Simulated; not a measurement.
Sr2ZrO4 (I4/mmm) from a database structure was relaxed with 3 functionals in a plane-wave code, cell and atoms free, the symmetry of the start kept (meshes: PBE 8×8×8, r2SCAN 8×8×8, PBEsol 8×8×8). Spin-unpolarised throughout; all numbers are computed.

The PBE result:
```cif
data_structure
_symmetry_space_group_name_H-M 'I4/mmm'
_symmetry_Int_Tables_number 139
_cell_length_a 4.1500
_cell_length_b 4.1500
_cell_length_c 12.8064
_cell_angle_alpha 90.000
_cell_angle_beta 90.000
_cell_angle_gamma 90.000
_cell_volume 220.55
loop_
_atom_site_label
_atom_site_type_symbol
_atom_site_symmetry_multiplicity
_atom_site_Wyckoff_symbol
_atom_site_fract_x
_atom_site_fract_y
_atom_site_fract_z
_atom_site_occupancy
Sr1 Sr 4 e 0.00000 0.00000 0.35260 1
Zr1 Zr 2 a 0.00000 0.00000 0.00000 1
O1 O 4 e 0.00000 0.00000 0.16540 1
O2 O 4 c 0.00000 0.50000 0.00000 1
```

The symmetry is I4/mmm (No. 139, tetragonal); a = 4.150 Å, c = 12.806 Å in the conventional setting, 15.75 Å³ an atom. Around Sr lie 9 O at 2.40–2.94 Å; around Zr lie 6 O at 2.07–2.12 Å; around O lie 1 Zr at 2.12 Å and 5 Sr at 2.40–2.94 Å; around O lie 2 Zr at 2.07 Å and 4 Sr at 2.81 Å.

(1) Order the functionals by the relaxed volume, smallest first.
A. r2SCAN
B. PBE
C. PBEsol

(2) How does the cell change with r2SCAN?

(3) How does the cell change with PBEsol?

(4) Held at the r2SCAN cell, what mean stress does PBE find, and does its sign point to its own minimum?

## Answers

(1) C (15.22 Å³/atom), A (15.47 Å³/atom), B (15.75 Å³/atom).

(2) a = 4.121 Å, c = 12.752 Å; the volume differs by -1.8 % from PBE's. Sr is surrounded by 9 O at 2.39–2.92 Å; Zr is surrounded by 6 O at 2.06–2.11 Å; O is surrounded by 1 Zr at 2.11 Å and 5 Sr at 2.39–2.92 Å (further sites aren't listed).

(3) a = 4.105 Å, c = 12.647 Å; the volume differs by -3.4 % from PBE's. Sr is surrounded by 9 O at 2.37–2.91 Å; Zr is surrounded by 6 O at 2.05–2.10 Å; O is surrounded by 1 Zr at 2.10 Å and 5 Sr at 2.37–2.91 Å (further sites aren't listed).

(4) Yes. PBE +2.40 GPa, and its relaxed volume is +1.9 % from r2SCAN's. Compression counts positive, so a positive stress asks for a larger cell.

Wall times with 7 atoms in the input: PBE band structure, 5.4 s; PBE relaxation, 20 s; PBEsol relaxation, 30 s; r2SCAN relaxation, 37 s. They ran on 4 threads of Arm Neoverse V2. Launch command: `dft run input.yaml --threads 4 --pin off --max-ram 6451MiB --backend cpu --events-out ev --progress --plain --runs-dir out`. This isn't a like-for-like benchmark. The hosts were shared with other jobs. The program was a development build.
